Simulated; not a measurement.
Run on MnSe (Fm-3m) — exchange couplings and spin waves by the force theorem

Method: DFT, PBE, all-electron PAW with datasets made for the crystal, scalar-relativistic.

Command: `dft run input.yaml --threads 2 --pin off --max-ram 5120MiB --backend cpu --events-out ev --progress --plain --runs-dir out`

```yaml
crystal:
  lattice:
    - [0.0, 2.72, 2.72]
    - [2.72, 0.0, 2.72]
    - [2.72, 2.72, 0.0]
  atoms:
    - { symbol: Mn, position: [0.0, 0.0, 0.0], spin: 4.3 }
    - { symbol: Se, position: [0.5, 0.5, 0.5] }
magnetization:
  spin_polarized: true
kpoints:
  mp_grid: { grid: [12, 12, 12] }
  band_path:
    path:
      - [0.0, 0.0, 0.0]
      - [0.5, 0.0, 0.5]
      - [0.625, 0.25, 0.625]
      - [0.375, 0.375, 0.75]
      - [0.0, 0.0, 0.0]
      - [0.5, 0.5, 0.5]
      - [0.5, 0.25, 0.75]
      - [0.5, 0.0, 0.5]
    npoints: 8
scf:
  occupations: { method: fermi_dirac, width: 0.03 }
  lower_state_search: "off"
hamiltonian:
  xc: pbe
  pseudopotentials: { kind: all_electron, datasets: crystal }
output:
  eigenvalues: false
  eigenstates:
    nscf_kmesh: { grid: [12, 12, 12] }
    top_band: c26
    exchange_couplings: { magnetic: [{ species: Mn }] }
```

The program prints:

```
settings of this run that can trade accuracy for cost: output.eigenvalues: false. Do not mix this run's numbers with those of runs without the same settings; the input reference describes each key
hamiltonian.pseudopotentials.datasets: crystal makes datasets for this crystal and solves the spheres of its atoms anew in each pass: cutoff 360.0 eV, the density's 1440.0 eV; for an error of 0.50 meV an atom under PBE, 1.0 meV for the cell; an energy difference from a run of another recipe may be off by several times the error for the cell, under r2SCAN by more, where some 0.1 meV an atom stays a …
Engine: dft
Pseudopotentials: kind: all_electron
Pseudopotential: Mn, paw, valence charge 15, recommended cutoff 360 eV (normal), crystal/all_electron/pbe/scalar/gaussian/Mn, Koelling and Harmon's equation, gaussian nucleus
Pseudopotential: Se, paw, valence charge 16, recommended cutoff 360 eV (normal), crystal/all_electron/pbe/scalar/gaussian/Se, Koelling and Harmon's equation, gaussian nucleus
Functional definition: PBE
  parameter kappa = 0.804
  parameter beta = 0.06672455060314922
  exchange = pbe_x(kappa = kappa, mu = beta*pi^2/3)
  correlation = pbe_c(beta = beta)
Crystal: 2 atoms, lattice volume = 40.247 Å³
Basis set: ecut = 360 eV, 609 PW (Γ), exchange–correlation on 48×48×48 points (8 copies of the dense FFT grid, shifted against one another)
Bands: 22, of which v1, the nominal top of the filled ones, is band 16 counted from 1 (15 counted from 0)
Symmetry: 48 space group operations
Space group: Fm-3m (ITA 225), of the structure as read, at distance tolerance 3.4e-5 Å
Magnetic group: BNS 225.116 (UNI 1618), of the structure as read, at distance tolerance 3.4e-5 Å
k-points: 72 of 1728
Non-local potential: Mn, projectors of the file, l = 0: 3, l = 1: 2, l = 2: 2
Non-local potential: Se, projectors of the file, l = 0: 1, l = 1: 1, l = 2: 3
PAW form: soft (Blöchl's): semilocal exchange-correlation on the pseudo side does not see the compensation charge
PAW one-centre angular grid: Mn, 590 points (default); XC on its mesh's 1939 points in the sphere
PAW one-centre angular grid: Se, 590 points (default); XC on its mesh's 1895 points in the sphere
Initial density: superposition of atomic densities (chi_scale 0.1, normalization cell, long waves kept (reshape's long-wave potential 0.00 eV rms))
Starting moments: Σ|m| = 4.3 μB on 1 of 2 sites
Initial wavefunctions: pseudopotential atomic-orbital guess
[...]
By the cutoff:   a pressure is off by up to 0.029 GPa (6 times that energy over an atom's volume, and 0.004 GPa: a bound that held against runs at twice the plane waves)
Past the cutoffs: a stress includes 0.0042 GPa for waves and charges beyond them
In the spheres:  the bands' charges fall short by 7.5e-6 e at most (sound up to 1e-3)
Fermi energy:    11.612501 eV
--- Per-component energies (eV) ---
  E_band       = -634.155594
  E_kinetic    = 218.653328
  E_local      = -2622.802597  (includes V_loc(G=0)·N_el)
  E_nonlocal   = -1974.663742
  E_hartree    = 1334.898198
  E_xc         = -107.354156
  E_vxc        = -139.534168  (∫ρ·V_xc dr)
  E_paw        = -101571.276452  (= ΣΔE_a)
  E_vpaw       = -9464.731308  (= ΣTr[D̂ρ^β])
  E_ewald      = -3611.016093
  E_smearing   = -0.003033  (= −TS)
  E_closure    = 10679.127744  (closes the sum)
  Σ components = -97654.436804   (vs F -97654.436804, Δ=0.00e0)
  The terms above E_closure are by the made datasets' own strengths, without shells solved beside the bands.
--- Band table (eV; the first three rows and the last of 144) ---
  k-point 0 ↑: bands = ["-70.4363", "-39.1878", "-39.1878", "-39.1878", "-36.3180", "-36.3180", "-36.3118", "-36.3118", "-36.3118", "-2.9209", "8.1507", "8.1507", "8.1507", "8.2451", "8.2451", "10.1351", "10.1351", "10.1351", "12.6451", "19.8896"]
  k-point 1 ↑: bands = ["-70.4363", "-39.1881", "-39.1879", "-39.1879", "-36.3180", "-36.3180", "-36.3118", "-36.3118", "-36.3118", "-2.8583", "8.0504", "8.0767", "8.0767", "8.1963", "8.1963", "9.6070", "10.3100", "10.3100", "13.2541", "19.1360"]
  k-point 2 ↑: bands = ["-70.4362", "-39.1889", "-39.1881", "-39.1881", "-36.3178", "-36.3178", "-36.3118", "-36.3117", "-36.3117", "-2.6785", "7.5465", "7.7664", "7.7664", "8.2574", "8.2574", "8.9799", "10.7073", "10.7073", "14.2284", "18.3480"]
  k-point 71 ↓: bands = ["-65.8113", "-36.2921", "-36.2914", "-36.2871", "-36.2871", "-36.2866", "-34.6517", "-34.6517", "-34.6491", "-1.3521", "7.1027", "7.1027", "7.6855", "12.5021", "12.5021", "12.5633", "12.8363", "12.9029", "16.9569", "18.5899"]
settings of this run that can trade accuracy for cost: output.eigenvalues: false. Do not mix this run's numbers with those of runs without the same settings; the input reference describes each key
```

exchange_couplings.tsv:

```
# site	partner	cell_1	cell_2	cell_3	displacement_x_ang	displacement_y_ang	displacement_z_ang	distance_ang	coupling_mev
# format = dft-exchange-couplings/3
# nscf_kmesh_grid = 12 12 12
# n_bands = 42
# mesh_fermi_ev = 11.613
# occupation_method = fermi_dirac
# smearing_width_ev = 0.03
# xc_rung = gga
# a1_ang = 0 2.72 2.72
# a2_ang = 2.72 0 2.72
# a3_ang = 2.72 2.72 0
# atom = 0 Mn magnetic 0 0 0 4.7328 9.5587 0.10833 -
# atom = 1 Se relaxed 0.5 0.5 0.5 0.035009 0.043852 0.00089181 -
# moments = constrained
# kernel_scale = 0.99519
# constrained_moments_mub = 4.331
# turning_moments_mub = 4.7678
# field_residual = 0.044424
# moved_by_upper_bands = 0.027397
# mean_field_moved_by_upper_bands = 0.026677
# mean_field_temperature_k = 458.09
# mean_field_q_frac = 0 0 -0.5
# no_ordering_temperature = state_not_lowest
# no_stiffness = state_not_lowest
# whole_within_ang = 23.08
0	0	-1	0	0	0	-2.72	-2.72	3.8467	0.25738
0	0	-1	0	1	2.72	0	-2.72	3.8467	0.25738
0	0	-1	1	0	2.72	-2.72	0	3.8467	0.25738
0	0	0	-1	0	-2.72	0	-2.72	3.8467	0.25738
0	0	0	-1	1	0	2.72	-2.72	3.8467	0.25738
0	0	0	0	-1	-2.72	-2.72	0	3.8467	0.25738
0	0	0	0	1	2.72	2.72	0	3.8467	0.25738
0	0	0	1	-1	0	-2.72	2.72	3.8467	0.25738
0	0	0	1	0	2.72	0	2.72	3.8467	0.25738
0	0	1	-1	0	-2.72	2.72	0	3.8467	0.25738
0	0	1	0	-1	-2.72	0	2.72	3.8467	0.25738
0	0	1	0	0	0	2.72	2.72	3.8467	0.25738
0	0	-1	-1	1	0	0	-5.44	5.44	-9.8086
0	0	-1	1	-1	0	-5.44	0	5.44	-9.8086
0	0	-1	1	1	5.44	0	0	5.44	-9.8086
0	0	1	-1	-1	-5.44	0	0	5.44	-9.8086
0	0	1	-1	1	0	5.44	0	5.44	-9.8086
0	0	1	1	-1	0	0	5.44	5.44	-9.8086
0	0	-2	0	1	2.72	-2.72	-5.44	6.6626	-0.21747
0	0	-2	1	0	2.72	-5.44	-2.72	6.6626	-0.21747
[...]
```

magnon_bands.tsv:

```
# distance_inv_ang	q_1	q_2	q_3	is_on_mesh	least_cost_mev	mode	energy_mev	sense
# format = dft-magnon-bands/1
# nscf_kmesh_grid = 12 12 12
# whole_turn_by_bands_mev = 54.61
# magnetic_atoms = 0
# least_rotation_mev = -131.17
# least_rotation_q_frac = 0 0 -0.5
# least_rotation_pattern = 1 0
0	0	0	0	1	0	1	0	1
0.14437	0.0625	0	0.0625	0	-9.0079	1	-7.5572	1
0.28875	0.125	0	0.125	0	-29.388	1	-24.655	1
0.43312	0.1875	0	0.1875	0	-44.5	1	-37.334	1
0.5775	0.25	0	0.25	1	-48.967	1	-41.081	1
0.72187	0.3125	0	0.3125	0	-43.026	1	-36.097	1
0.86625	0.375	0	0.375	0	-32.351	1	-27.141	1
1.0106	0.4375	0	0.4375	0	-22.308	1	-18.715	1
1.155	0.5	0	0.5	1	-18.263	1	-15.322	1
1.206	0.51562	0.03125	0.51562	0	-18.845	1	-15.81	1
1.2571	0.53125	0.0625	0.53125	0	-20.647	1	-17.322	1
1.3081	0.54688	0.09375	0.54688	0	-23.785	1	-19.954	1
1.3592	0.5625	0.125	0.5625	0	-28.297	1	-23.74	1
1.4102	0.57812	0.15625	0.57812	0	-34.011	1	-28.534	1
1.4613	0.59375	0.1875	0.59375	0	-40.523	1	-33.997	1
1.5123	0.60938	0.21875	0.60938	0	-47.352	1	-39.727	1
1.5634	0.625	0.25	0.625	0	-54.183	1	-45.457	1
1.6518	0.59375	0.26562	0.64062	0	-57.134	1	-47.933	1
1.7402	0.5625	0.28125	0.65625	0	-59.304	1	-49.753	1
1.8286	0.53125	0.29688	0.67188	0	-60.752	1	-50.968	1
1.917	0.5	0.3125	0.6875	0	-61.245	1	-51.382	1
2.0054	0.46875	0.32812	0.70312	0	-60.752	1	-50.968	1
2.0938	0.4375	0.34375	0.71875	0	-59.304	1	-49.753	1
2.1822	0.40625	0.35938	0.73438	0	-57.134	1	-47.933	1
2.2706	0.375	0.375	0.75	0	-54.183	1	-45.457	1
2.4238	0.32812	0.32812	0.65625	0	-74.334	1	-62.363	1
2.5769	0.28125	0.28125	0.5625	0	-87.928	1	-73.768	1
2.73	0.23438	0.23438	0.46875	0	-90.3	1	-75.757	1
2.8832	0.1875	0.1875	0.375	0	-84.667	1	-71.032	1
3.0363	0.14062	0.14062	0.28125	0	-65.209	1	-54.707	1
3.1894	0.09375	0.09375	0.1875	0	-36.901	1	-30.958	1
3.3426	0.046875	0.046875	0.09375	0	-10.362	1	-8.6936	1
3.4957	0	0	0	1	0	1	0	1
3.6207	0.0625	0.0625	0.0625	0	-7.0058	1	-5.8776	1
3.7458	0.125	0.125	0.125	0	-26.605	1	-22.32	1
3.8708	0.1875	0.1875	0.1875	0	-53.561	1	-44.935	1
3.9958	0.25	0.25	0.25	1	-81.259	1	-68.173	1
[...]
```

In the table E = −Σ J e_i·e_j over ordered pairs, so positive J favours parallel moments; the file's long notes are left out. The flag state_not_lowest says that some rotation lowers the energy by these couplings, so the mean-field temperature in the header isn't an ordering temperature of this state, and negative spin-wave energies mark the unstable rotations. Convergence in k wasn't tested.

Site moments (μB): Mn1 4.29, Se2 0.12. Cell moment 4.75 μB.

The magnetic group in the log treats spin as a scalar label, without spin–orbit coupling.

The runs typed with the search for lower states off end where their start leads. The program couldn't verify every level among the many empty bands that the force theorem sums over. These are results for the start and cell typed. The real compound can order otherwise, in a larger cell, or not at all, since semilocal functionals at zero temperature often overstate magnetism.

It took 3.3 min on 2 threads of Arm Neoverse V2, with other jobs on the host, peak memory 1.2 GiB.
